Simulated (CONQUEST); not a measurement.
# ZrN (Fm-3m) in CONQUEST: reference runs

Aim: a first look at ZrN with PBEsol, on the cell as given.

Program: CONQUEST 1.3. These are calculated values, not measurements. Logs are shortened: lines on timing, memory, paths and dates and some standing lists are left out, and cuts for length are marked.

### Step 1. The structure

It takes space group Fm-3m (No. 225, cubic). The conventional cell has a = 4.600 Å, b = 4.600 Å, c = 4.600 Å, α = 90.00°, β = 90.00°, γ = 90.00°. Zr (site symmetry m-3m) is surrounded by 6 N at 2.30 Å. N (site symmetry m-3m) has 6 Zr at 2.30 Å as nearest neighbours.

### Step 2. Single point, PBEsol

File Conquest_input:

```
IO.Title ZrN
IO.Coordinates coords.dat
IO.FractionalAtomicCoords T
IO.Iprint 2
IO.Iprint_init 1
General.NumberOfSpecies 2
General.PseudopotentialType hamann
AtomMove.TypeOfRun static
AtomMove.FullStress T
Grid.GridCutoff 150
DM.SolutionMethod diagon
Diag.MPMesh T
Diag.GammaCentred T
Diag.MPMeshX 8
Diag.MPMeshY 8
Diag.MPMeshZ 6
Diag.kT 0.00183747
minE.SCTolerance 1e-6
SC.MaxIters 100
IO.AtomChargeOutput T
IO.DumpChargeDensity T
IO.DumpESPot T
%block ChemicalSpeciesLabel
1 91.220 Zr
2 14.010 N
%endblock
```

File coords.dat:

```
    6.1466955228     0.0000000000     0.0000000000
    0.0000000000     6.1466955228     0.0000000000
    0.0000000000     0.0000000000     8.6927401733
4
  0.0000000000   0.0000000000   0.5000000000 1 T T T
  0.5000000000   0.5000000000   0.0000000000 1 T T T
  0.0000000000   0.0000000000   0.0000000000 2 T T T
  0.5000000000   0.5000000000   0.5000000000 2 T T T
```

Potentials or basis: PseudoDojo NC PBEsol, DZP, grid cutoff 150 Ha.

The run is started by

```
$ OMP_NUM_THREADS=1 Conquest
```

The log of the run:

```text
Simulation cell dimensions:     6.1467 a0 x     6.1467 a0 x     8.6927 a0

      Atomic coordinates (a0)
         Atom         X         Y         Z  Species
            1    0.0000    0.0000    4.3464        1
            2    3.0733    3.0733    0.0000        1
            3    0.0000    0.0000    0.0000        2
            4    3.0733    3.0733    4.3464        2

         Monkhorst-Pack mesh:   8 x   8 x   6 gamma-centred
        This calculation includes non-local pseudopotentials,
         with a maximum core radius of      8.21534024

    Job title: ZrN
    Job to be run: static calculation

[... 5 lines left out ...]
      Using Fermi-Dirac smearing

    Integration grid size:     36 x   36 x   48

    Integration grid spacing:  0.171 a0 x 0.171 a0 x 0.181 a0

    Number of species:  2
    --------------------------------------------------------
    |   #  mass (au)  Charge (e)  SF Rad (a0)  NSF  Label  |
    --------------------------------------------------------
    |   1     91.220      12.000        8.512   19  Zr     |
    |   2     14.010       5.000        5.795   13  N      |
    --------------------------------------------------------
          SCF tolerance:                 0.00000100
          SCF iterations:               100

    LibXC version:  6. 2. 2
    Using the GGA functional Perdew, Burke & Ernzerhof SOL
    Using the GGA functional Perdew, Burke & Ernzerhof SOL

           radial cut-off to be used is taken to be max PAO cut-off radius for this species:    8.215340

           greatest ang. mom. for making density from PAOs:  2

           radial cut-off to be used is taken to be max PAO cut-off radius for this species:    5.483972

           greatest ang. mom. for making density from PAOs:  2
    Minimum blocs/proc is      972. Maximum blocs/proc is      972
    set_atom_dens: In set_atomic_density, electrons :      34.000000000000
 matrix_size & matrix_size_padH =           64          64

    Screened ion int: energy:     -87.585064633820 Ha

    new_SC_potl: Starting.  Tolerance:  0.10000E-05

    PulayMixSC: Starting Pulay mixing, A_up =  0.500 A_dn =  0.500
    PulayMixSC: Spin non-polarised calculation.
          Harris-Foulkes Energy            :      -122.234623137037147 Ha
          GroundState Energy (E-(1/2)TS)   :      -122.234847052004483 Ha
          Free Energy (E-TS)               :      -122.235070966971819 Ha
          DFT Total Energy                 :      -121.817622830576909 Ha
          Total number of electrons        :        34.000000000001819
    PulayMixSC: Pulay iteration     1 residual:              0.78570E-02
          Harris-Foulkes Energy            :      -122.187604996384380 Ha
          GroundState Energy (E-(1/2)TS)   :      -122.187880749047579 Ha
          Free Energy (E-TS)               :      -122.188156501710779 Ha
          DFT Total Energy                 :      -121.883717825503794 Ha
          Total number of electrons        :        33.999999450624081
    PulayMixSC: Pulay iteration     2 residual:              0.77482E-02
          Harris-Foulkes Energy            :      -122.111050118315987 Ha
          GroundState Energy (E-(1/2)TS)   :      -122.111327592719562 Ha
          Free Energy (E-TS)               :      -122.111605067123136 Ha
          DFT Total Energy                 :      -122.110116218060824 Ha
          Total number of electrons        :        33.999999341057041
    PulayMixSC: Pulay iteration     3 residual:              0.98110E-03
          Harris-Foulkes Energy            :      -122.111728861262819 Ha
          GroundState Energy (E-(1/2)TS)   :      -122.112045459110192 Ha
          Free Energy (E-TS)               :      -122.112362056957565 Ha
          DFT Total Energy                 :      -122.106693259829740 Ha
          Total number of electrons        :        33.999999495596448
    PulayMixSC: Pulay iteration     4 residual:              0.80951E-03
          Harris-Foulkes Energy            :      -122.110256560018371 Ha
          GroundState Energy (E-(1/2)TS)   :      -122.110542495266827 Ha
          Free Energy (E-TS)               :      -122.110828430515284 Ha
          DFT Total Energy                 :      -122.110244153426876 Ha
          Total number of electrons        :        33.999999305886611
    PulayMixSC: Pulay iteration     5 residual:              0.45272E-04
          Harris-Foulkes Energy            :      -122.110252276914821 Ha
          GroundState Energy (E-(1/2)TS)   :      -122.110537461732520 Ha
          Free Energy (E-TS)               :      -122.110822646550233 Ha
          DFT Total Energy                 :      -122.110249695924594 Ha
          Total number of electrons        :        34.000000248749480
    PulayMixSC: Pulay iteration     6 residual:              0.18718E-04
          Harris-Foulkes Energy            :      -122.110252053116199 Ha
          GroundState Energy (E-(1/2)TS)   :      -122.110536696617075 Ha
          Free Energy (E-TS)               :      -122.110821340117965 Ha
          DFT Total Energy                 :      -122.110251987984896 Ha
          Total number of electrons        :        34.000000719083424
    PulayMixSC: Pulay iteration     7 residual:              0.34055E-05
          Harris-Foulkes Energy            :      -122.110252716612933 Ha
          GroundState Energy (E-(1/2)TS)   :      -122.110537240314002 Ha
          Free Energy (E-TS)               :      -122.110821764015085 Ha
          DFT Total Energy                 :      -122.110252716573555 Ha
          Total number of electrons        :        33.999999240926684
    PulayMixSC: Pulay iteration     8 residual:              0.85901E-07
    PulayMixSC: Reached SCF tolerance of  0.85901E-07 after      8 iterations
      | Number of electrons      =        33.999999
      |* band energy as 2Tr[K.H] =       -32.105499006504552 Ha
      |  screened ion-ion energy =       -87.585064633820352 Ha
      |  Ha correction           =         0.171548066181717 Ha
      |  XC correction           =        -2.591239794403940 Ha
      | GS Energy as E-(1/2)TS   =      -122.110537240314002 Ha
      | Free Energy as E-TS      =      -122.110821764015085 Ha
      |* Harris-Foulkes energy   =      -122.110252716612933 Ha
      |* DFT total energy        =      -122.110252716573555 Ha
      |  estimated accuracy      =        -0.000000000039378 Ha

    force: Forces on atoms (Ha/a0)
    force:  Atom   X              Y              Z
    force:     1   0.0000000000   0.0000000000   0.0000000000
    force:     2  -0.0000000000  -0.0000000000   0.0000000000
    force:     3   0.0000000000   0.0000000000   0.0000000000
    force:     4   0.0000000000   0.0000000000  -0.0000000000

    force: Maximum force :        0.00000000(Ha/a0) on atom         2 in z direction
    force: Force Residual:        0.00000000 Ha/a0
    force: Total stress:          6.36746463     0.00000000     0.00000000 GPa
                             0.00000000     6.36746463     0.00000000
                             0.00000000     0.00000000     5.46936583
    force: Average pressure:     -6.06809836 GPa

    force: Finished force
    get_E_and_F: Change in energy during last step of electronic optimisation: -0.66350E-06

    BIBLIOGRAPHY: Please consider citing the following references in the conquest.bib file

    CONQUEST:         Bowler2002pt, Miyazaki2004, Nakata2020
    Basis:            Bowler2019
    DM:               Bowler:2006xr
    Pseudopotentials: Hamann2013, Bowler2019
    XC references from LibXC:
```

Wall time 4.8 min (1 thread of Intel Xeon Platinum 8259CL at 2.50GHz (Skylake/Cascade Lake), shared host); peak memory 0.91 GiB.

What came out:

| Item | Value |
| --- | --- |
| Free energy | -3322.8047 eV |
| Pressure | -6.1 GPa |
| Band gap on the k mesh | none (metal or under the smearing width) |
| Mulliken charges | Zr +1.17; N -1.17 e |

Caveat: Mulliken charges move with the basis; the box holds several primitive cells, so bands are folded and the points are those of the box's own zone; the basis of atomic orbitals isn't converged, which shifts pressures, moduli and gaps; the run breaks the cell's symmetry a little.
